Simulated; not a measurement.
**KPH₃O₃F — 17O NMR of the central transition**

Cell: a COD entry, ions relaxed with PBE at fixed cell.

Space group P2_1/c (No. 14); a = 6.4674, b = 11.0400, c = 7.8410 Å, β = 125.24°.

```csv
site,Wyckoff,site symmetry,x,y,z
K,4e,1,0.9368,0.8174,0.0516
H5,4e,1,0.7210,0.5384,0.1267
H9,4e,1,0.4120,0.7145,0.5523
H13,4e,1,0.7212,0.4429,0.7745
P,4e,1,0.6011,0.5423,0.7950
O21,4e,1,0.6219,0.6491,0.6804
O25,4e,1,0.3331,0.5070,0.7197
O29,4e,1,0.7732,0.5759,0.0363
F,4e,1,0.2467,0.7650,0.4536
```

One atom of each set is listed.

Computed with an electronic-structure code: DFT, PBE, plane waves and PAW, scalar-relativistic, 420 eV cutoff, Γ-centred 5×3×4 k-points, Fermi–Dirac smearing 0.02 eV.

17O has I = 5/2 and Q = -25.58 mb (Pyykkö 2018); at 14.1 T its Larmor frequency is ν₀ = 81.4 MHz. Only the quadrupole interaction is simulated: positions count from each site's isotropic chemical shift, and J coupling is left out, as are shift anisotropy and dipolar coupling, which fast spinning averages.

Problem. Simulate the second-order pattern (fast magic-angle spinning, Gaussian broadening 0.2 kHz) of site O25 (1 P at 1.52 Å; also 1 H at 1.52 Å, 2 K at 2.77–2.86 Å).

Solution. The calculation gives C_Q = -4.93 MHz and η = 0.30, so ν_Q = 0.739 MHz and the centre of gravity lies at -22.6 ppm (-1.84 kHz).

```csv
offset (kHz),height
-4.752,0
-4.601,2
-4.449,7
-4.298,8
-4.147,8
-3.995,9
-3.844,9
-3.692,9
-3.541,10
-3.389,12
-3.238,26
-3.086,41
-2.935,48
-2.784,60
-2.632,87
-2.481,89
-2.329,72
-2.178,65
-2.026,62
-1.875,61
-1.723,62
-1.572,65
-1.421,70
-1.269,81
-1.118,100
-0.966,92
-0.815,73
-0.663,63
-0.512,56
-0.360,37
-0.209,7
-0.058,0
```

At O25 V_zz points along its bond to P (within 6°).

The entry's hydrogen positions were far off; the other atoms hardly move on relaxation.

The relaxation (12 steps) took 15 min of wall time (15 min of CPU time) and 1.4 GiB at its peak, on 1 thread of Arm Neoverse V1 (aarch64; 8 cores open to the job, memory cap 3.0 GiB, no GPU), a shared host with a load of 0.4 a core.
